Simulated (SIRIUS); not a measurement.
CuO (Tenorite): single point with PBEsol

The system is CuO (Tenorite).

```
Cu O
1.0
     2.34185   -1.71130    0.00000
     2.34185    1.71130    0.00000
    -0.85003    0.00000    5.05787
Cu O
2 2
Direct
  0.50000 0.00000 0.50000
  0.00000 0.50000 0.00000
  0.41840 0.58160 0.75000
  0.58160 0.41840 0.25000
```

| Property | Result |
| --- | --- |
| Program | SIRIUS 7.10.0 |
| Task | single point |
| Functional | PBEsol |
| Potentials or basis | PseudoDojo 0.4.1 PBEsol standard (scalar relativistic) |
| Cutoff | 1254 eV |
| Density cutoff | 5016 eV |
| k mesh | 10 × 10 × 5 |
| Occupations | fermi-dirac, width 0.05 eV |
| Spin | no spin polarisation |
| Libxc names | ["XC_GGA_X_PBE_SOL", "XC_GGA_C_PBE_SOL"] |
| Energy tol | 1e-08 Ha |
| Density tol | 1e-06 |
| Mixer | anderson |
| Mixing beta | 0.7 |
| Max scf | 100 |
| Radial cutoff for the potentials' integrals | 6.5 bohr |

| Property | Result |
| --- | --- |
| Pressure | -3.0 GPa |
| Largest force | 0.374 eV/Å |
| Band gap on the k mesh | none (metal or under the smearing width) |

Forces in eV/Å, atoms in the order of the input:
```
Cu   0.000  0.000  0.000
Cu   0.000  0.000  0.000
O    0.000 -0.374  0.000
O    0.000  0.374  0.000
```

Stress tensor (GPa, compression positive):
```
-3.66  0.00 -0.44
 0.00 -0.29  0.00
-0.44  0.00 -4.94
```

Run time: 9.8 min on 1 thread of Arm Neoverse V1, on a shared host, peak memory 1.5 GiB.

Caveat: the run has no spin polarisation; semilocal functionals often make such compounds metallic where correlation or magnetic order opens a gap, which also shifts bond lengths. With open d or f shells a metallic result of PBEsol can be an artefact of self-interaction; +U or a hybrid may open a gap.
